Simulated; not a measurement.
## Structures of As$_{2}$Se: which is lowest?

Plane-wave DFT with scalar-relativistic PAW potentials, cutoff 420 eV, Γ-centred meshes chosen by cell and gap, Gaussian smearing with energies taken to zero width. Every cell was relaxed (cell and atoms) in a run of its own, within the symmetry of its start. Functional: PBE.

Relaxed structures (starts from databases or built by putting these elements on another compound's sites):
A. I4/mmm, 3 atoms in the computed cell, a = 5.264 Å, c = 5.154 Å; sites (symmetry × multiplicity) As -4m2 × 4, Se 4/mmm × 2; start: built
B. I4/mmm, 3 atoms in the computed cell, a = 3.776 Å, c = 9.420 Å; sites (symmetry × multiplicity) As 4mm × 4, Se 4/mmm × 2; start: built
C. P6/mmm, 3 atoms in the computed cell, a = 4.573 Å, c = 3.383 Å; sites (symmetry × multiplicity) As -6m2 × 2, Se 6/mmm × 1; start: built
D. I4_1/amd, 6 atoms in the computed cell, a = 7.080 Å, c = 5.279 Å; sites (symmetry × multiplicity) As .2/m. × 8, Se -4m2 × 4; start: database

Task: Rank them by energy. Could pressure change the order?

Result:
```csv
structure,group,E − E(lowest) (meV/atom),V (Å³/atom),gap on mesh (eV)
D,I4_1/amd,0.0,22.05,0.00
B,I4/mmm,291,22.38,0.00
C,P6/mmm,348,20.42,0.00
A,I4/mmm,461,23.80,0.00
```

D is lowest, 291 meV/atom under B. C is denser by 1.63 Å³/atom, so pressure favours it: ΔE/ΔV, with ΔE in eV and 1 eV/Å³ = 160.2 GPa, gives about 34 GPa for equal enthalpy if both cells were rigid; at such pressures compression changes ΔV much, so this is a scale only. Other structures may lie lower than all of these, and vibrations aren't counted.

Time and hardware: 4 timed runs behind this (PBE cell relaxation; inputs of 3 to 6 atoms) took 52 s to 5.2 min of wall time each, on one thread of various AMD EPYC and Intel Xeon processors. Launch command: `dft run input.yaml --threads 1 --pin off --max-ram 2560MiB --backend cpu --events-out ev --progress --plain --runs-dir out`. The hosts were shared, so the times are rough. The program was a development build.
